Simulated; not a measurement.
Crystal: Zn2SeS.

```
Se Zn S
1.0
     3.90929    0.00000    0.00000
     0.00000    3.90929    0.00000
     0.00000    0.00000    5.52212
Se Zn S
1 2 1
Direct
  0.00000 0.00000 0.50000
  0.00000 0.50000 0.23694
  0.50000 0.00000 0.76306
  0.50000 0.50000 0.00000
```

The cell comes from a database or a generator and needn't be the stable form of this composition.

| Item | Value |
| --- | --- |
| Program | unnamed code |
| Task | single point |
| Functional | PBEsol |
| Potentials or basis | built-in PAW |
| Cutoff | 420 eV (not typed: the program's choice for these potentials) |
| k mesh | 7 × 7 × 5 |
| Occupations | fermi-dirac, width 0.05 eV |
| Spin | no spin polarisation |

On this cell: pressure -1.2 GPa; largest force 0.006 eV/Å; band gap on the k mesh 1.49 eV, direct.

The same run follows on a disturbed copy (atoms moved at random, drawn with an rms of 0.05 Å):

```
CELL_PARAMETERS angstrom
3.90929 0.00000 0.00000
0.00000 3.90929 0.00000
0.00000 0.00000 5.52212
ATOMIC_POSITIONS crystal
Se 0.99381 0.99114 0.50452
Zn 0.00454 0.48887 0.23833
Zn 0.50478 0.99581 0.75941
S 0.49849 0.50406 0.01005
```

What changes?

The energy moves by +7.1 meV/atom; pressure -1.0 GPa; largest force 0.508 eV/Å; band gap on the k mesh 1.47 eV, direct.

Forces on the atoms (eV/Å):
```
Se   0.313  0.033 -0.130
Zn  -0.149  0.053  0.118
Zn  -0.289  0.126  0.399
S    0.125 -0.211 -0.387
```

Stress tensor (GPa, compression positive):
```
-0.15  0.01 -0.81
 0.01 -1.96 -0.27
-0.81 -0.27 -1.03
```

Caveats: odd divisions of the mesh miss points on the zone boundary, where band edges often lie, so the gap on the mesh can be too wide; the PAW data sets come from PBE, with cores solved anew for the run's functional, which leaves a small shift of forces and pressure.

Timing: of two timed runs behind this (PBEsol single point; inputs of 4 atoms), the shorter needed 4.3 s of wall time and the longer 16 s, on one thread of Intel Xeon at 2.3 GHz. Launch command: `dft run input.yaml --threads 1 --pin off --max-ram 3584MiB --backend cpu --events-out ev --progress --plain --runs-dir out`. The hosts were shared with other jobs. The program was a development build.
